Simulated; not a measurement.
# TaCu₃Te₄: work and stress of cleavage

Level of theory: DFT PBEsol, scalar-relativistic, plane waves, PAW. Settings: plane waves to 420 eV, k-mesh 5×5×3 (Γ-centred), Gaussian smearing 0.05 eV. Spin–orbit coupling is left out, which matters for the heavy elements here. No spin polarisation. Energies are free energies at this smearing, counted from the undisturbed cell; pressure is positive in compression.

The starting cell (relaxed at this level; it needn't be the usual structure):

```xyz
16
Lattice="0.0000 -5.8575 0.0000 0.0000 0.0000 -5.8575 11.7149 0.0000 0.0000" Properties=species:S:1:pos:R:3 pbc="T T T"
Ta   10.9505    0.0000    0.0000
Ta    5.0931    0.0000    0.0000
Cu   10.9505   -2.9287    0.0000
Cu    5.0931   -2.9287    0.0000
Cu    2.1643    0.0000    0.0000
Cu    8.0218    0.0000    0.0000
Cu   10.9505    0.0000   -2.9287
Cu    5.0931    0.0000   -2.9287
Te    0.7643   -1.5287   -1.5287
Te    6.6218   -1.5287   -1.5287
Te    0.7643   -4.3288   -4.3288
Te    6.6218   -4.3288   -4.3288
Te    3.5644   -4.3288   -1.5287
Te    9.4219   -4.3288   -1.5287
Te    3.5644   -1.5287   -4.3288
Te    9.4219   -1.5287   -4.3288
```

The cut lies on the cell's a–b face, a (1 0 0) plane (indices in the standard cell, whose axes needn't be the Cartesian ones shown) of area 34.31 Å², between layers 1.53 Å apart. Vector c is lengthened by d along the normal with the atoms' Cartesian places fixed: one unrelaxed cut a cell. The traction is positive where the two halves pull on each other.

```
d (Å) energy (J/m²) traction (GPa)
 0.00           0.00             0.0
 0.50           0.73            24.6
 1.00           2.09            26.6
 2.00           3.84            10.1
 3.00           4.44             3.0
 6.00           4.63             0.1
```

Q: What are the work of separation and the cleavage stress, and do they fit the universal binding curve?

A: The energy levels off near W ≈ 4.63 J/m² (the traction is down to 0.1 GPa), the energy of the two unrelaxed faces, 2.32 J/m² each on average. The largest sampled traction is 26.6 GPa at d = 1.00 Å, and a parabola through it and its two neighbours peaks at σ_max ≈ 26.8 GPa, d ≈ 0.90 Å. The curve E = W[1 − (1 + d/ℓ)exp(−d/ℓ)] peaks in traction at d = ℓ with σ_max = W/(eℓ); with 1 J/m² per Å = 10 GPa this W and σ_max give ℓ = 0.64 Å. A parabola through that curve at the same three d peaks at 0.37 Å, against 0.90 Å here, so the traction peaks further out than on that curve. The cut parts unlike faces (Cu/Ta and Te); in an ionic crystal that makes them polar, and the energy then depends on the thickness of the slab. The opened faces are metallic here, and spin polarisation, left out, could lower W. Real crystals break at far lower stress, because cracks concentrate it, and on the plane of lowest W, which needn't be this one.

The cut is rigid; relaxing the faces lowers these energies and usually the stresses.

The gap closes along the scan, which can put kinks into the curve.

Cost: 6 runs of about 21 core-minutes in all, on Arm Neoverse V2 (shared hosts).